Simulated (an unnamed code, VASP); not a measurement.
## HgS: VASP beside the unnamed code

```
CELL_PARAMETERS angstrom
0.00000 2.92900 3.16332
2.92900 0.00000 3.16332
2.92900 2.92900 0.00000
ATOMIC_POSITIONS crystal
Hg 0.00000 0.00000 0.00000
S 0.75000 0.75000 0.75000
```

Change from the starting cell: strain +0.000 along x and y, +0.080 along z, atoms carried along.

Alike in both runs: task single point; functional PBEsol; k mesh 14 × 14 × 14; occupations gaussian, width 0.15 eV; no spin polarisation.

|  | VASP | unnamed code |
| --- | --- | --- |
| version | VASP 6.6.1 | unnamed code |
| potentials or method | VASP PAW PBE potentials, release 64 (Hg, S) | scalar-relativistic, plane waves, PAW |
| plane-wave cutoff (eV) | 520 | 420 |
| valence electrons in the cell | 18 | 26 |

The unnamed code gave:

* gap on the k mesh at the Fermi level (eV): none
* pressure (GPa): -3.6
* largest component of the traceless stress (GPa): 1.16

**Question.** What did VASP give for the same quantities?

**Answer.** gap on the k mesh at the Fermi level (eV): none; pressure (GPa): -3.3; largest component of the traceless stress (GPa): 1.14.

A gap of «none» marks a metal or a gap that the smearing closes. The two sets of potentials don't hold the same shells in valence.

Caveats: the PAW data sets were made with another functional, which shifts forces and pressure a little (VASP). The runs have no spin-orbit coupling, so splittings on Hg are missing.

How long it took:

- unnamed code: 13 s of wall time on 1 thread (processor not recorded), started by `dft run input.yaml --threads 1 --pin off --max-ram 1228MiB --backend cpu --events-out ev --progress --plain --runs-dir out`.

Each run was timed once on a shared host, so it is rough. A time includes anything else that the run computed. The unnamed code was a development build. These times show the scale of the cost.
